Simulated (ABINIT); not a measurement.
The system is HgS.

```
Hg S
1.0
     0.00000    2.79076    2.79076
     2.79076    0.00000    2.79076
     2.79076    2.79076    0.00000
Hg S
1 1
Direct
  0.00000 0.00000 0.00000
  0.50000 0.50000 0.50000
```

Measurements of this composition are mostly on another form, of space group No. 152.

Base run:

```yaml
Program: ABINIT 10.8.3 (patched build)
Functional: HCTH407
Potentials_or_basis: JTH PAW PBE v2.0
Cutoff: 544 eV
k_mesh: 8 × 8 × 8
Occupations: fermi-dirac, width 0.05 eV
Spin: no spin polarisation
```

Its results: band gap on the k mesh none (metal or under the smearing width); pressure 2.6 GPa.

Q: After a change of settings the same cell gave: band gap on the k mesh none (metal or under the smearing width); pressure -3.1 GPa. Which change was it?
A. functional from HCTH407 to PBEsol; potentials or basis from JTH PAW PBE v2.0 to PseudoDojo NC SR PBEsol v0.4 stringent; cutoff from 544 eV to 1197 eV; valence electrons from 18 to 26
B. functional from HCTH407 to SCAN; cutoff from 544 eV to 653 eV; fine-grid cutoff from 1088.46 eV to 1251.72 eV
C. functional from HCTH407 to PBEsol; k mesh from 8 × 8 × 8 to 10 × 10 × 10

A: B.

Caveats: the PAW data sets were made with another functional, which shifts forces and pressure a little; spin-orbit coupling is left out, which moves the levels of the heavy elements.

Runs at the PBE level aren't shown here.

Wall time of the runs with 2 atoms in the input: PBEsol single point, 53 s; HCTH407 band structure, 3 min; PBEsol band structure, 5.5 min; SCAN band structure, 8.9 min. They ran on one thread of Arm Neoverse V1. Launch command: `abinit run.abi > log 2>&1`. The times give a sense of scale, and aren't a controlled comparison. The hosts were shared with other jobs.
